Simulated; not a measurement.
TlCoF3: single point with PBE

TlCoF3:

```
CELL_PARAMETERS angstrom
4.20032 0.00000 0.00000
0.00000 4.20032 0.00000
0.00000 0.00000 4.20032
ATOMIC_POSITIONS crystal
Tl 0.00000 0.00000 0.00000
Co 0.50000 0.50000 0.50000
F 0.50000 0.50000 0.00000
F 0.50000 0.00000 0.50000
F 0.00000 0.50000 0.50000
```

The cell comes from a database or a generator and needn't be the stable form of this composition.

- Program: an electronic-structure code
- Task: single point
- Functional: PBE
- Potentials or basis: built-in PAW
- Cutoff: 420 eV (not typed: the program's choice for these potentials)
- k mesh: 6 × 6 × 6
- Occupations: fermi-dirac, width 0.05 eV
- Spin: no spin polarisation

* Pressure: -5.0 GPa
* Band gap on the k mesh: none (metal or under the smearing width)

Levels at points of the mesh, in eV from the Fermi level:
| k point | band 22 | band 23 | band 24 | band 25 | band 26 | band 27 | band 28 | band 29 |
| --- | --- | --- | --- | --- | --- | --- | --- | --- |
| (0.00, 0.00, 0.00) | -3.88 | -0.73 | -0.73 | -0.73 | -0.36 | -0.36 | 5.22 | 6.83 |
| (0.00, 0.00, -0.50) | -1.79 | -0.73 | -0.36 | -0.33 | -0.33 | 0.29 | 2.77 | 6.58 |
| (0.00, -0.50, -0.50) | -1.88 | -0.33 | -0.33 | -0.08 | -0.06 | 1.26 | 3.98 | 3.98 |
| (-0.50, -0.50, -0.50) | -3.22 | -0.11 | -0.11 | -0.11 | 1.26 | 1.26 | 5.36 | 5.36 |

Run time: 1.9 s on 2 threads of Arm Neoverse V1 (shared host), peak memory 0.36 GiB.

Caveat: the pressure holds a Pulay correction of +0.5 GPa for the finite cutoff; an odd number of electrons without spin polarisation forces a metal; a magnetic or distorted state may lie lower; the run has no spin polarisation; semilocal functionals often make such compounds metallic where correlation or magnetic order opens a gap, which also shifts bond lengths. Spin-orbit coupling is left out, which matters for the levels of Tl.
